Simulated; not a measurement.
**LaFeAsO, one structure, two calculations**

Cell: a COD entry, ions relaxed with PBE at fixed cell.

```
CELL_PARAMETERS angstrom
4.03533 0.00000 0.00000
0.00000 4.03533 0.00000
0.00000 0.00000 8.74090
ATOMIC_POSITIONS crystal
La 0.50000 0.00000 0.14362
La 0.00000 0.50000 0.85638
Fe 0.00000 0.00000 0.50000
Fe 0.50000 0.50000 0.50000
As 0.50000 0.00000 0.63658
As 0.00000 0.50000 0.36342
O 0.00000 0.00000 0.00000
O 0.50000 0.50000 0.00000
```

Atoms are numbered from 1 in the order listed; like atoms form one site, named after its first atom.

First run. All values are calculated (DFT, PBE, plane waves and PAW, scalar-relativistic, collinear spin, 420 eV cutoff, Γ-centred 12×12×6 k-points, Fermi–Dirac smearing 0.05 eV), not measured. Start moments as typed (μB): 3 on each Fe, none on the rest.

| site | atom | V_zz (10²¹ V/m²) | η | m (μB) |
| --- | --- | --- | --- | --- |
| La | 1 | 1.43 | 0.00 | 0.00 |
| Fe | 3 | -1.05 | 0.00 | 0.00 |
| As | 5 | -1.49 | 0.00 | 0.00 |
| O | 7 | 0.95 | 0.00 | 0.00 |

Second run. The same atoms and settings, except that the start moments (μB) are 0 0 3 -3 0 0 0 0 by atom.

(1) What does the second run give?

Answers

(1) 

| site | atom | V_zz | η | change of V_zz | m (μB) |
| --- | --- | --- | --- | --- | --- |
| La | 1 | 1.97 | 0.00 | +0.54 | 0.00 |
| Fe | 3 | -0.18 | 0.00 | +0.87 | 1.32 |
| As | 5 | -1.50 | 0.00 | -0.01 | 0.00 |
| O | 7 | 1.01 | 0.00 | +0.06 | 0.00 |

The largest change of V_zz is on Fe, from -1.05 to -0.18. The absolute magnetisation of the cell goes from 0.0 to 3.1 μB. Isomer shifts (Fe against α-Fe, from the density at the nucleus and a line fitted to measured compounds for each functional; the lines scatter by about 0.1 mm/s, so smaller changes between functionals mean little): Fe 0.43 → 0.44 mm/s.

With no gap above 0.1 eV, as in a metal, the gradients can converge slowly in k. Without spin–orbit coupling (the program notes it for La) the gradients can shift by some per cent, and by up to a factor of two, as the program warns. Semilocal functionals can leave a metal where correlation in the d or f shell opens a gap in the real compound, and that would change the values at and beside Fe. With these PAW files V_zz is typically within 2 to 3 % of all-electron values, but misses above 10 % occur on Fe.
For the first run: The start moments die out, and the run ends without spin.
For the second run: The largest force is 0.3 eV/Å, so the atoms aren't at the calculated equilibrium and relaxing them would move these values. The magnetic order is the one that the run reached from its start moments, not necessarily the measured one.

Timing: of two timed runs behind this (inputs of 8 atoms), the shorter took 66 s of wall time and the longer 2.2 min, on 4 threads of Intel Xeon 6975P-C (Granite Rapids). Launch command: `dft run input.yaml --threads 4 --pin off --max-ram 8192MiB --backend cpu --events-out ev --progress --plain --runs-dir out`. The hosts were shared, so the times are rough. The program was a development build.
